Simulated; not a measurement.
# PaO: strain and displacement

```
Pa O
1.0
     0.00000    2.46130    2.46130
     2.46130    0.00000    2.46130
     2.46130    2.46130    0.00000
Pa O
1 1
Cartesian
  2.4613 2.4613 2.4613
  0.0000 0.0000 0.0000
```

Atoms are numbered in the order listed.

The cell is COD entry 1537781, as deposited and not checked against the literature; nothing was relaxed.

Semilocal functionals without a Hubbard term describe localised f shells poorly; where the shell is localised, the real material differs.

Spin–orbit coupling is left out, though it moves levels of the heavy atoms by tenths of an eV or more.

All numbers below come from an electronic-structure code, DFT, PBE, all-electron LAPW, scalar-relativistic.

The runs use a Γ-centred 11×11×11 k mesh, Fermi–Dirac smearing of 0.01 eV, basis error target 0.25 meV/atom, no spin polarisation.

The unchanged cell is at 1.35 GPa.

In a metal, stresses and small energies carry noise from the k mesh.

x, y and z are the Cartesian axes of the cell as listed; fractional coordinates follow a strain, and an engineering shear is twice the off-diagonal strain component.

(1) With this change (z strained by +3 % at fixed volume), what becomes of the energy and stress?

(2) With this change (z strained by +2 % at fixed volume), what becomes of the energy and stress?

(3) With this change (atom 1 (Pa) moved by (0.1155, 0.1155, 0.1155) Å), what becomes of the energy and stress and forces?

(4) What force constant does this one finite step give for Pa1 along its displacement (all its periodic images move with it)?

Answers

(1) Energy change +14 meV/atom; stress change (xx, yy, zz, yz, xz, xy) 3.85, 3.85, -5.29, 0.00, 0.00, 0.00 GPa, compression positive.

(2) Energy change +7 meV/atom; stress change (xx, yy, zz, yz, xz, xy) 2.66, 2.66, -4.23, 0.00, 0.00, 0.00 GPa, compression positive.

(3) Energy change +64 meV/atom; stress change (xx, yy, zz, yz, xz, xy) 3.23, 3.23, 3.23, -0.15, -0.15, -0.15 GPa, compression positive; change of the force on Pa1 (-0.719, -0.719, -0.719) eV/Å.

(4) k = −ΔF·u/|u|² = 6.23 eV/Å², so the force pulls the atom back.

Cost: 4 timed runs behind this (inputs of 2 atoms) took 64 s to 2.6 min of wall time each, on one thread (processor not recorded). The program was a development build.
